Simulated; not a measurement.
**RbAu: the effect of functional**

The system is RbAu.

```xyz
2
Lattice="4.0426 0.0000 0.0000 0.0000 4.0426 0.0000 0.0000 0.0000 4.0426" Properties=species:S:1:pos:R:3 pbc="T T T"
Au    0.0000    0.0000    0.0000
Rb    2.0213    2.0213    2.0213
```

The cell isn't the ideal one: volume scaled by 0.96.

Alike in all runs:

| Property | Result |
| --- | --- |
| Program | unnamed code |
| Task | single point |
| Potentials or basis | built-in PAW |
| k mesh | 7 × 7 × 7 |
| Occupations | fermi-dirac, width 0.05 eV |
| Spin | no spin polarisation |

```tsv
functional	cutoff	gap on the mesh (eV)	pressure (GPa)
LDA	420 eV (not typed: the program's choice for these potentials)	?	?
PBE	420 eV (not typed: the program's choice for these potentials)	1.07	1.7
PBEsol	420 eV (not typed: the program's choice for these potentials)	1.02	-0.2
r2SCAN	500 eV (not typed: the program's choice for these potentials)	1.33	0.7
```

What does the run with functional LDA give?

gap on the mesh 1.01 eV; pressure -1.8 GPa.

Caveats: odd divisions of the mesh miss points on the zone boundary, where band edges often lie, so the gap on the mesh can be too wide; spin-orbit coupling is left out, which moves the levels of the heavy elements; the PAW data sets come from PBE, with cores solved anew for the run's functional, which leaves a small shift of forces and pressure (some runs).

A k mesh can miss the band edges.

Wall time of the runs with 2 atoms in the input: PBE single point, 1.1 s; LDA single point, 1.2 s; r2SCAN single point, 2.1 s; PBEsol single point, 4.9 s. They ran on 2 threads of Intel Xeon Platinum 8259CL (Skylake/Cascade Lake). The times give a sense of scale, and aren't a controlled comparison. The hosts were shared, and the program was a development build.
